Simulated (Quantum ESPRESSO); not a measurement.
# Ti2Pd: equation of state with PBEsol

Ti2Pd:

```
Pd Ti
1.0
    -1.54500    1.54500    5.02700
     1.54500   -1.54500    5.02700
     1.54500    1.54500   -5.02700
Pd Ti
1 2
Direct
  0.00000 0.00000 0.00000
  0.66000 0.66000 0.00000
  0.34000 0.34000 0.00000
```

```json
{"Program": "Quantum ESPRESSO 7.5", "Task": "equation of state", "Functional": "PBEsol", "Potentials or basis": "GBRV 1.5 PBEsol", "Cutoff": "612 eV", "Density cutoff": "4898 eV", "k mesh": "12 × 12 × 12", "Occupations": "fermi-dirac, width 0.05 eV", "Spin": "no spin polarisation"}
```

```yaml
Equilibrium_volume: 15.65 Å³/atom
Bulk_modulus_at_fixed_shape_and_positions: 158 GPa
Pressure_derivative_of_the_bulk_modulus: "4.3 (rough: it moves with the points fitted)"
```

Energy against volume, from the lowest point:
```tsv
volume (Å³/atom)	energy (meV/atom)
15.039	9.78
15.359	0.00
16.319	10.52
16.639	25.11
16.959	44.30
```

All runs of the series together: 49 min on 2 threads of Arm Neoverse N1, on a shared host.

Caveat: the cell was scaled at fixed shape and fractional positions, which overstates the stiffness of a crystal with free parameters, most of all of layers and chains.
